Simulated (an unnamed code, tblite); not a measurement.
LiAsF₆: GFN1-xTB, run from Python

These are simulated results from tblite 0.8.0, not measurements. The cell began as a database structure and was relaxed with r2SCAN in plane waves (unnamed code). It may be hypothetical. All runs are without spin polarisation.

Space group R-3 (No. 148), trigonal; a = 4.944 Å, c = 13.071 Å in the conventional setting, 11.53 Å³ an atom. Li has 6 F at 2.02 Å; As has 6 F at 1.74 Å; F has 1 As at 1.74 Å and 1 Li at 2.02 Å.

tblite solves periodic systems at the zone centre alone, so the script builds a cluster of 2×2×1 conventional cells (96 atoms), which folds in a coarse mesh of k points.

Input script:

```python
import json
from ase import Atoms
from ase.build import make_supercell
from ase.units import Bohr, GPa, Hartree
from tblite.interface import Calculator

atoms = Atoms(['Li', 'As', 'F', 'F', 'F', 'F', 'F', 'F'],
              cell=[[2.47189365, 1.42714847, 4.35709913], [-2.47189365, 1.42714847, 4.35709913], [0.0, -2.85429693, 4.35709913]],
              scaled_positions=[[0.5, 0.5, 0.5], [0.0, 0.0, 0.0], [0.884227775, 0.65768871, 0.227683357], [0.227683357, 0.884227775, 0.65768871], [0.65768871, 0.227683357, 0.884227775], [0.772316643, 0.115772225, 0.34231129], [0.34231129, 0.772316643, 0.115772225], [0.115772225, 0.34231129, 0.772316643]],
              pbc=True)
cluster = make_supercell(atoms, [[0, 2, -2], [2, -2, 0], [-1, -1, -1]])
calc = Calculator('GFN1-xTB', cluster.numbers, cluster.positions / Bohr, lattice=cluster.cell[:] / Bohr, periodic=cluster.pbc)
calc.set('temperature', 0.02 / Hartree)
calc.set('max-iter', 150)
res = calc.singlepoint()
levels = res.get('orbital-energies') * Hartree
nv = round(res.get('orbital-occupations').sum() / 2)
cells = len(cluster) // len(atoms)
out = {'energy_per_cell': res.get('energy') * Hartree / cells, 'homo': levels[nv - 1], 'lumo': levels[nv],
       'stress': (-res.get('virial') * Hartree / cluster.get_volume() / GPa).tolist(), 'charges': res.get('charges')[:len(atoms)].tolist(), 'electrons': 2 * nv / cells}
json.dump(out, open('results.json', 'w'))
for key, value in out.items():
    print(key, value)
```

Command: `python run.py`.

Output:

```
------------------------------------------------------------
  cycle        total energy    energy error   density error
------------------------------------------------------------
      1     -373.6826095167  -3.7362254E+02   7.9223246E-01
      2     -410.7126106650  -3.7030001E+01   1.4176396E+00
      3     -399.9267084820   1.0785902E+01   3.7234828E-01
      4     -404.9836172736  -5.0569088E+00   7.9989170E-02
      5     -405.0856516034  -1.0203433E-01   3.8134758E-02
      6     -405.1147668512  -2.9115248E-02   2.9455430E-02
      7     -405.1635333480  -4.8766497E-02   4.6449533E-03
      8     -405.1645434147  -1.0100667E-03   6.6487904E-04
      9     -405.1645436606  -2.4592208E-07   4.8506284E-04
     10     -405.1645375230   6.1376462E-06   6.4143777E-04
     11     -405.1645578067  -2.0283758E-05   5.5950812E-05
     12     -405.1645579123  -1.0554533E-07   3.2131331E-05
     13     -405.1645579631  -5.0843028E-08   1.5181420E-07
------------------------------------------------------------

energy_per_cell -918.7574325105635
homo -17.052367546322582
lumo -12.234380625541263
stress [[1.1800666496485628, -0.00027443661529881496, 2.883023073292121e-06], [-0.000274436615298848, 1.1797497871058333, -3.514485552269287e-06], [2.8830230734921566e-06, -3.5144855523036694e-06, 0.5548184492706513]]
charges [0.5660948654045065, 0.42262578594029265, -0.16478753156850168, -0.16478804979800254, -0.16478747342141187, -0.1647874316608242, -0.16478731543082703, -0.16478645594387564]
electrons 48.0
```

The cycle table is in hartree for the whole cluster, and the lines after it are in eV (the energy for one cell). The printed stress is in GPa and positive in compression, and the pressure is its mean diagonal.

GFN1-xTB gives a gap of 4.82 eV. On the same cell, plane-wave PBE (unnamed code, 6×6×6 k points and the special points) gives a gap of 5.87 eV and r2SCAN a gap of 6.73 eV; on shared hosts these took about 2.5 and 5.9 core-seconds on the 8-atom cell. Semilocal gaps usually lie below measured ones. xTB was fitted to molecules, so gaps, charges and pressures of solids can be far off, and the gap also depends on the size of the cluster.

The same script was run on cells scaled at fixed shape and fractional coordinates:

```
volume (Å³/atom)  energy (meV/atom)  pressure (GPa, positive in compression)  gap (eV)
           10.14               53.6                                    12.83      5.68
           10.84               14.1                                     5.86      5.25
           11.53                0.0                                     0.97      4.82
           12.22                3.7                                    -2.51      4.40
           12.91               20.3                                    -5.01      4.00
```

A Birch-Murnaghan fit puts the minimum at 11.70 Å³/atom, 1.5 % above the given cell, with a bulk modulus of 63.9 GPa at fixed shape.

xTB was fitted mostly to molecules, and a small cluster samples few k points, so gaps, pressures and kinks along a curve can be far from a solid's.

The runs are scalar-relativistic, without spin-orbit coupling.
